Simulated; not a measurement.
Runs of the program on MnPt3. Symmetry: Pm-3m, No. 221, cubic system. Conventional cell: a = 3.900 Å, b = 3.900 Å, c = 3.900 Å, α = 90.00°, β = 90.00°, γ = 90.00°. Pt (site symmetry 4/mmm) has 8 Pt at 2.76 Å and 4 Mn at 2.76 Å as nearest neighbours. Mn (site symmetry m-3m) has 12 Pt at 2.76 Å as nearest neighbours.

```csv
task,level,cutoff (eV),pressure (GPa),moment (μB),V0 of scaled cells (Å³/atom),B0 (GPa)
equation of state,LDA,-,-,-,14.19,273
band structure,PBEsol,254,-4.9,(b),-,-
band structure,LDA,254,(c),4.16,-,-
band structure,r2SCAN,254,(a),4.41,-,-
equation of state,r2SCAN,-,-,-,14.91,230
```

Alike in all rows: potentials or basis all-electron LAPW, scalar-relativistic; spin collinear, ferromagnetic start; cell as given; k mesh 7 × 7 × 7; smearing fermi-dirac 0.05 eV; basis error allowed 0.002 eV/atom.

Task: Fill in the values left out.

Result: (a) 1.3; (b) 4.21; (c) -10.7.

Not every run made on this cell is shown here.

Cost: 5 timed runs behind this (inputs of 4 atoms) took 43 s to 7.3 min of wall time each (median 60 s), on 4 threads of AMD EPYC 7R43 (Zen 3) or Arm Neoverse V2. The hosts were shared, so the times are rough. The program was a development build.
